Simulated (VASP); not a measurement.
# ZrB (Fm-3m) in VASP: notebook

One crystal, ZrB, is run at these levels: r2SCAN, BLYP; tasks: single point.

All numbers are computed with VASP 6.6.1; they aren't measurements. Logs are shortened: lines on timing, memory, paths and dates and some standing lists are left out, and cuts for length are marked.

## Step 1: The crystal as given

Symmetry: Fm-3m, No. 225, cubic system. The conventional cell has a = 4.711 Å, b = 4.711 Å, c = 4.711 Å, α = 90.00°, β = 90.00°, γ = 90.00°. Zr (site symmetry m-3m) is surrounded by 6 B at 2.36 Å. B (site symmetry m-3m) has 6 Zr at 2.36 Å as nearest neighbours.

## Step 2: Single point, r2SCAN, collinear spin, typed start

POSCAR

```
ZrB
1.0
    0.0000000000      2.3555956139      2.3555956139
    2.3555956139      0.0000000000      2.3555956139
    2.3555956139      2.3555956139      0.0000000000
Zr B
1 1
Direct
    0.0000000000      0.0000000000      0.0000000000
    0.5000000000      0.5000000000      0.5000000000
```

INCAR.step1

```
  PREC = Accurate
  ENCUT = 520
  ISMEAR = 0
  SIGMA = 0.025
  LREAL = False
  LASPH = True
  NELM = 150
  ISPIN = 2
  MAGMOM = 0.5 0
  LMAXMIX = 4
  NBANDS = 18
  GGA = PE
  ALGO = Normal
  EDIFF = 1E-4
  LWAVE = True
  LCHARG = False
```

INCAR.step2

```
  PREC = Accurate
  ENCUT = 520
  EDIFF = 1E-7
  ISMEAR = 0
  SIGMA = 0.025
  LREAL = False
  LASPH = True
  NELM = 150
  ALGO = Normal
  ISIF = 2
  LWAVE = False
  LCHARG = True
  ISPIN = 2
  MAGMOM = 0.5 0
  LORBIT = 11
  LMAXMIX = 4
  METAGGA = R2SCAN
  LMIXTAU = True
  LELF = True
  LVHAR = True
  NBANDS = 18
  ISTART = 1
```

KPOINTS

```
regular mesh
0
Gamma
  10 10 10
```

Potentials or basis: VASP PAW PBE potentials, release 64 (Zr_sv, B).

The run is started by

```
$ cat potpaw_PBE.64/Zr_sv/POTCAR potpaw_PBE.64/B/POTCAR > POTCAR
$ cp INCAR.step1 INCAR
$ mpirun -np 1 vasp_std > vasp.out
$ cp INCAR.step2 INCAR
$ mpirun -np 1 vasp_std > vasp.out
```

OUTCAR:

```text
PREC = Accurate
   ENCUT = 520
   EDIFF = 1E-7
   ISMEAR = 0
   LREAL = False
   LASPH = True
   NELM = 150
   ISIF = 2
   ISPIN = 2
   LORBIT = 11
   METAGGA = R2SCAN
   ISTART = 1

 ion  position               nearest neighbor table
   1  0.000  0.000  0.000-   2 2.36   2 2.36   2 2.36   2 2.36   2 2.36   2 2.36
   2  0.500  0.500  0.500-   1 2.36   1 2.36   1 2.36   1 2.36   1 2.36   1 2.36

  LATTYP: Found a face centered cubic cell.
 ALAT       =     4.7111912278

  Lattice vectors:

 A1 = (   0.0000000000,   2.3555956139,   2.3555956139)
 A2 = (   2.3555956139,   0.0000000000,   2.3555956139)
 A3 = (   2.3555956139,   2.3555956139,   0.0000000000)

Analysis of symmetry for initial positions (statically):
=====================================================================
 Subroutine PRICEL returns:
 Original cell was already a primitive cell.

 Routine SETGRP: Setting up the symmetry group for a
 face centered cubic supercell.

 Subroutine GETGRP returns: Found 48 space group operations
 (whereof 48 operations were pure point group operations)
 out of a pool of 48 trial point group operations.

The static configuration has the point symmetry O_h .

Analysis of symmetry for dynamics (positions and initial velocities):
=====================================================================
 Subroutine PRICEL returns:
 Original cell was already a primitive cell.

 Routine SETGRP: Setting up the symmetry group for a
 face centered cubic supercell.

 Subroutine GETGRP returns: Found 48 space group operations
 (whereof 48 operations were pure point group operations)
 out of a pool of 48 trial point group operations.

The dynamic configuration has the point symmetry O_h .

Analysis of structural, dynamic, and magnetic symmetry:
=====================================================================
 Subroutine PRICEL returns:
 Original cell was already a primitive cell.

 Routine SETGRP: Setting up the symmetry group for a
 face centered cubic supercell.

 Subroutine GETGRP returns: Found 48 space group operations
 (whereof 48 operations were pure point group operations)
 out of a pool of 48 trial point group operations.

The overall configuration has the point symmetry O_h .

 Subroutine INISYM returns: Found 48 space group operations
 (whereof 48 operations are pure point group operations),
[... 110 lines left out ...]
   EFERMI =   0.00;   METHOD = LEGACY
   ISMEAR =     0;   SIGMA  =   0.03  broadening in eV -4-tet -1-fermi 0-gaus
   EFERMI_NEDOS =   21; number of points for ismear=-14 and -15
   IALGO  =     38    algorithm
   IMIX   =      4    mixing-type and parameters
     AMIX     =   0.40;   BMIX     =  1.00
     AMIX_MAG =   1.60;   BMIX_MAG =  1.00
  volume/ion in A,a.u.               =      13.07        88.21
  Fermi-wavevector in a.u.,A,eV,Ry     =   1.360383  2.570751 25.179510  1.850642
  Thomas-Fermi vector in A             =   2.487050
   LORBIT       =     11    0 simple, 1 ext, 2 COOP (PROOUT), +10 PAW based schemes
   METAGGA = R2SCAN    functional components
   LHFCALC =     F    Hartree Fock is set to
   AEXX    =    0.0000 exact exchange contribution
   IVDW    =     0    specifies the selected vdW correction
   LEPSILON=     F    determine dielectric tensor
   LRPA    =     F    only Hartree local field effects (RPA)
 spin polarized calculation
 Gauss-broadening in eV      SIGMA  =   0.03
  energy-cutoff  :      520.00
  volume of cell :       26.14
 maximum number of plane-waves:       725
 NGX is ok and might be reduce to    28
   NGX = 13   NGY = 13   NGZ = 13

 number of electron      15.0000000 magnetization       0.0000013

 number of electron      15.0000000 magnetization      -0.0000000

 Free energy of the ion-electron system (eV)
  ---------------------------------------------------
  ext. energy  EPLUGINS =         0.00000000
  ---------------------------------------------------
  free energy    TOTEN  =       -30.72050041 eV

  energy without entropy =      -30.71997332  energy(sigma->0) =      -30.72023687

 E-fermi :   8.6101     XC(G=0): -12.9301

 val. band max:        8.5808031077   @ k =   0.5000   0.3000   0.1000
 cond. band min:       8.6136338303   @ k =  -0.2000   0.1000   0.0000
 fundamental gap:      0.0328307227
 Fermi energy:         8.6100852910

 spin component 1

 k-point     1 :       0.0000    0.0000    0.0000
  band No.  band energies     occupation
      1     -39.9672      1.00000
      2     -17.0288      1.00000
      3     -17.0288      1.00000
      4     -17.0288      1.00000
      5      -0.2464      1.00000
      6      10.7543      0.00000
[... 493 lines left out ...]
     17      26.6813      0.00000
     18      28.8208      0.00000

 [... further k-points ...]

 spin component 2

 k-point     1 :       0.0000    0.0000    0.0000
  band No.  band energies     occupation
      1     -39.9672      1.00000
      2     -17.0288      1.00000
      3     -17.0288      1.00000
      4     -17.0288      1.00000
      5      -0.2464      1.00000
      6      10.7543      0.00000
[... 493 lines left out ...]
     17      26.6813      0.00000
     18      28.8208      0.00000

 [... further k-points ...]
[... 5 lines left out ...]
  --------------------------------------------------------------------------------------
  -------------------------------------------------------------------------------------
  Total        4.2306422      4.2306422      4.2306422      0.0000000      0.0000000     -0.0000000
  in kB      259.2893486    259.2893486    259.2893486      0.0000000      0.0000000     -0.0000000
  external PRESSURE =     259.2893486 kB  Pullay stress =       0.0000000 kB

 VOLUME and BASIS-vectors are now :
 -----------------------------------------------------------------------------
  energy-cutoff  :      520.00
  volume of cell :       26.14
      direct lattice vectors                 reciprocal lattice vectors
     0.000000000  2.355595614  2.355595614    -0.212260541  0.212260541  0.212260541
     2.355595614  0.000000000  2.355595614     0.212260541 -0.212260541  0.212260541
     2.355595614  2.355595614  0.000000000     0.212260541  0.212260541 -0.212260541

 POSITION                                       TOTAL-FORCE (eV/Angst)
 -----------------------------------------------------------------------------------
      0.00000      0.00000      0.00000        -0.000000      0.000000     -0.000000
      2.35560      2.35560      2.35560         0.000000     -0.000000      0.000000
 -----------------------------------------------------------------------------------
    total drift:                               -0.000000      0.000000      0.000000

  FREE ENERGIE OF THE ION-ELECTRON SYSTEM (eV)
  ---------------------------------------------------
  free  energy   TOTEN  =       -30.7205004129 eV

  energy  without entropy=      -30.7199733249  energy(sigma->0) =      -30.72023687

 total charge

# of ion       s       p       d       tot
------------------------------------------
    1        2.197   6.043   1.754   9.994
    2        0.815   1.094   0.000   1.909
--------------------------------------------------
tot          3.012   7.137   1.754  11.903

 magnetization (x)

# of ion       s       p       d       tot
------------------------------------------
    1        0.000  -0.000   0.000   0.000
    2        0.000   0.000   0.000   0.000
--------------------------------------------------
tot          0.000   0.000   0.000   0.000
```

OSZICAR.step1:

```text
N       E                     dE             d eps       ncg     rms          rms(c)
DAV:   1     0.979445412965E+02    0.97945E+02   -0.75255E+03  3384   0.803E+02
DAV:   2    -0.139267479767E+02   -0.11187E+03   -0.10562E+03  4126   0.242E+02
DAV:   3    -0.174597164645E+02   -0.35330E+01   -0.34912E+01  4662   0.365E+01
DAV:   4    -0.175162449929E+02   -0.56529E-01   -0.56477E-01  4202   0.411E+00
DAV:   5    -0.175172639565E+02   -0.10190E-02   -0.10189E-02  4374   0.403E-01    0.223E+01
DAV:   6    -0.157727156524E+02    0.17445E+01   -0.12981E+00  3640   0.111E+01    0.790E+00
DAV:   7    -0.157621287836E+02    0.10587E-01   -0.16701E-01  4264   0.276E+00    0.377E+00
DAV:   8    -0.157643095026E+02   -0.21807E-02   -0.29066E-02  4378   0.116E+00    0.195E+00
DAV:   9    -0.157663616219E+02   -0.20521E-02   -0.17886E-03  4086   0.346E-01    0.359E-01
DAV:  10    -0.157664743761E+02   -0.11275E-03   -0.30918E-04  3896   0.145E-01    0.147E-01
DAV:  11    -0.157664924794E+02   -0.18103E-04   -0.22752E-04  3478   0.125E-01
   1 F= -.15766492E+02 E0= -.15766044E+02  d E =-.897927E-03  mag=     0.0065
```

It took 97 s on 1 thread of Intel Xeon 6975P-C (Granite Rapids), shared host; peak memory 0.2 GiB.

What came out:

```yaml
Free_energy: -30.7205 eV
Pressure: 25.9 GPa
Band_gap_on_the_k_mesh: none (metal or under the smearing width)
Net_moment: 0.00 μB per cell
Valence_electrons_inside_the_program's_atomic_spheres: Zr 9.99; B 1.91
```

Levels at points of the mesh, in eV from the Fermi level:
Spin up:
| k point | band 5 | band 6 | band 7 | band 8 | band 9 | band 10 | band 11 | band 12 |
| --- | --- | --- | --- | --- | --- | --- | --- | --- |
| (0.00, 0.00, 0.00) | -8.86 | 2.14 | 2.14 | 2.14 | 3.73 | 3.73 | 3.90 | 3.90 |
| (0.50, 0.00, 0.00) | -4.28 | -4.22 | -1.42 | -1.42 | 5.92 | 5.92 | 7.54 | 8.41 |
| (0.50, 0.50, 0.00) | -6.92 | -0.97 | -0.58 | 2.51 | 2.51 | 5.45 | 7.06 | 7.06 |
Spin down:
```tsv
k point	band 6	band 7	band 8	band 9	band 10	band 11
(0.00, 0.00, 0.00)	2.14	2.14	2.14	3.73	3.73	3.90
(0.50, 0.00, 0.00)	-4.22	-1.42	-1.42	5.92	5.92	7.54
(0.50, 0.50, 0.00)	-0.97	-0.58	2.51	2.51	5.45	7.06
```

Caveat: so large a pressure means that the cell lies far from this level's equilibrium, or that cutoff or potentials fall short; the potentials were made for another functional, which shifts forces and pressure.

## Step 3: Single point, r2SCAN, collinear spin, typed start

This run uses another cell than the first one, of 12.07 Å³/atom, 0.923 times its volume.

POSCAR

```
ZrB
1.0
    0.0000000000      2.2935772291      2.2935772291
    2.2935772291      0.0000000000      2.2935772291
    2.2935772291      2.2935772291      0.0000000000
Zr B
1 1
Direct
    0.0000000000      0.0000000000      0.0000000000
    0.5000000000      0.5000000000      0.5000000000
```

INCAR.step1

```
ALGO = Normal
EDIFF = 1E-4
ENCUT = 520
GGA = PE
ISMEAR = 0
ISPIN = 2
LASPH = T
LCHARG = F
LMAXMIX = 4
LREAL = F
LWAVE = T
MAGMOM = 0.5 0
NBANDS = 18
NELM = 150
PREC = Accurate
SIGMA = 0.025
```

INCAR.step2

```
ALGO = Normal
EDIFF = 1E-6
ENCUT = 520
ISIF = 2
ISMEAR = 0
ISPIN = 2
ISTART = 1
LASPH = T
LCHARG = T
LELF = T
LMAXMIX = 4
LMIXTAU = T
LORBIT = 11
LREAL = F
LVHAR = T
LWAVE = F
MAGMOM = 0.5 0
METAGGA = R2SCAN
NBANDS = 18
NELM = 150
PREC = Accurate
SIGMA = 0.025
```

KPOINTS

```
k-points
0
Gamma
  10 10 10
```

Potentials or basis: VASP PAW PBE potentials, release 64 (Zr_sv, B).

The run is started by

```
$ cat potpaw_PBE.64/Zr_sv/POTCAR potpaw_PBE.64/B/POTCAR > POTCAR
$ cp INCAR.step1 INCAR
$ mpirun -np 1 vasp_std > vasp.out
$ cp INCAR.step2 INCAR
$ mpirun -np 1 vasp_std > vasp.out
```

It took 43 s on 1 thread of Intel Xeon 6975P-C (Granite Rapids), shared host; peak memory 0.18 GiB.

The run converged. Its results:

| Quantity | Value |
| --- | --- |
| Free energy | -30.2559 eV |
| Pressure | 49.2 GPa |
| Band gap on the k mesh | none (metal or under the smearing width) |
| Net moment | 0.00 μB per cell |
| Valence electrons inside the program's atomic spheres | Zr 10.16; B 1.98 |

Levels at points of the mesh, in eV from the Fermi level:
Spin up:
```
           k point  band 6  band 7  band 8  band 9  band 10  band 11
(0.00, 0.00, 0.00)    2.22    2.22    2.22    4.04     4.04     4.10
(0.50, 0.00, 0.00)   -3.84   -1.58   -1.58    6.45     6.45     8.25
(0.50, 0.50, 0.00)   -1.19   -0.24    2.80    2.80     5.96     7.73
```
Spin down:
| k point | band 4 | band 5 | band 6 | band 7 | band 8 | band 9 | band 10 | band 11 | band 12 | band 13 |
| --- | --- | --- | --- | --- | --- | --- | --- | --- | --- | --- |
| (0.00, 0.00, 0.00) | -25.21 | -8.97 | 2.22 | 2.22 | 2.22 | 4.04 | 4.04 | 4.11 | 4.11 | 4.11 |
| (0.50, 0.00, 0.00) | -25.32 | -4.50 | -3.84 | -1.58 | -1.58 | 6.45 | 6.45 | 8.25 | 8.80 | 14.73 |
| (0.50, 0.50, 0.00) | -25.61 | -7.14 | -1.19 | -0.24 | 2.81 | 2.81 | 5.96 | 7.73 | 7.73 | 11.88 |

Caveat: the pressure on the cell as given is tens of GPa; the PAW data sets were made with another functional, which shifts forces and pressure a little.

## Step 4: Single point, BLYP, non-collinear spin, zero start, spin-orbit coupling

This run uses another cell than the first one, of 12.32 Å³/atom, 0.942 times its volume.

INCAR

```
PREC = Accurate
ENCUT = 520
EDIFF = 1E-6
ISMEAR = 1
SIGMA = 0.1
LREAL = F
LASPH = T
NELM = 150
ALGO = Fast
ISIF = 2
LWAVE = F
LCHARG = F
MAGMOM = 0 0 0 0 0 0
LORBIT = 11
LSORBIT = T
GGA_COMPAT = F
LORBMOM = T
LMAXMIX = 4
GGA = B5
ALDAX = 1.0
AGGAX = 1.0
AGGAC = 1.0
ALDAC = 0.0
NBANDS = 27
```

KPOINTS

```
Automatic mesh
0
Gamma
  10 10 10
```

POSCAR

```
ZrB
1.0
    0.0000000000      2.3093955030      2.3093955030
    2.3093955030      0.0000000000      2.3093955030
    2.3093955030      2.3093955030      0.0000000000
Zr B
1 1
Direct
    0.0000000000      0.0000000000      0.0000000000
    0.5000000000      0.5000000000      0.5000000000
```

The run is started by

```
$ cat potpaw_PBE.64/Zr_sv/POTCAR potpaw_PBE.64/B/POTCAR > POTCAR
$ mpirun -np 1 vasp_ncl > vasp.out
```

It took 68 s on 1 thread of AMD EPYC 9R45 (Zen 5), shared host; peak memory 0.18 GiB.

The run converged. Its results:

- Free energy: -13.5208 eV
- Pressure: 48.4 GPa
- Net moment: 0.00 μB per cell
- Valence electrons inside the program's atomic spheres: Zr 10.16; B 1.98

Moments on the atoms (μB; x, y, z):
```
Zr  0.00 0.00 0.00
B   0.00 0.00 0.00
```

Caveat: the pressure on the cell as given is tens of GPa; the PAW data sets were made with another functional, which shifts forces and pressure a little.

## Step 5: Single point, BLYP, non-collinear spin, zero start, spin-orbit coupling

This run uses another cell than the first one, of 12.07 Å³/atom, 0.923 times its volume.

INCAR

```
PREC = Accurate
ENCUT = 520
EDIFF = 1E-6
ISMEAR = 1
SIGMA = 0.1
LREAL = False
LASPH = True
NELM = 150
ALGO = Normal
ISIF = 2
LWAVE = False
LCHARG = False
MAGMOM = 0 0 0 0 0 0
LORBIT = 11
LSORBIT = True
GGA_COMPAT = False
LORBMOM = True
LMAXMIX = 4
GGA = B5
ALDAX = 1.0
AGGAX = 1.0
AGGAC = 1.0
ALDAC = 0.0
NBANDS = 27
```

KPOINTS

```
regular mesh
0
Gamma
  10 10 10
```

POSCAR

```
ZrB
1.0
    0.0000000000      2.2935772291      2.2935772291
    2.2935772291      0.0000000000      2.2935772291
    2.2935772291      2.2935772291      0.0000000000
Zr B
1 1
Direct
    0.0000000000      0.0000000000      0.0000000000
    0.5000000000      0.5000000000      0.5000000000
```

The run is started by

```
$ cat potpaw_PBE.64/Zr_sv/POTCAR potpaw_PBE.64/B/POTCAR > POTCAR
$ mpirun -np 1 vasp_ncl > vasp.out
```

Wall time 44 s (1 thread of AMD EPYC 9R45 (Zen 5), shared host); peak memory 0.19 GiB.

The run converged. Its results:

```yaml
Free_energy: -13.3582 eV
Pressure: 55.1 GPa
Net_moment: 0.00 μB per cell
Valence_electrons_inside_the_program's_atomic_spheres: Zr 10.21; B 2.00
```

Moments on the atoms (μB; x, y, z):
```
Zr  0.00 0.00 0.00
B   0.00 0.00 0.00
```

Caveat: the pressure on the cell as given is tens of GPa; the PAW data sets were made with another functional, which shifts forces and pressure a little.

## Step 6: The runs side by side

```csv
level,spin,cell,smearing,gap on the mesh (eV),pressure (GPa),moment (μB)
r2SCAN,"collinear, typed start","Fm-3m, 13.07 Å³/atom",gaussian 0.025 eV,none,25.9,0.00
r2SCAN,"collinear, typed start","Fm-3m, 12.07 Å³/atom",gaussian 0.025 eV,none,49.2,0.00
BLYP,"non-collinear, zero start, SOC","Fm-3m, 12.32 Å³/atom",methfessel-paxton 0.1 eV,-,48.4,0.00
BLYP,"non-collinear, zero start, SOC","Fm-3m, 12.07 Å³/atom",methfessel-paxton 0.1 eV,-,55.1,0.00
```

Alike in all rows: task single point; potentials or basis VASP PAW PBE potentials, release 64 (Zr_sv, B); k mesh 10 × 10 × 10; cutoff (eV) 520.

The pressure there spans 25.9 GPa (r2SCAN) to 55.1 GPa (BLYP); a positive pressure means that this level wants a larger cell, a negative one a smaller.

Caveats: the pressure on the cell as given is tens of GPa (some runs); the PAW data sets were made with another functional, which shifts forces and pressure a little (some runs); so large a pressure means that the cell lies far from this level's equilibrium, or that cutoff or potentials fall short (some runs); the potentials were made for another functional, which shifts forces and pressure (some runs).

Total energies depend on the potentials used, so only differences within one code and one set of settings carry meaning.
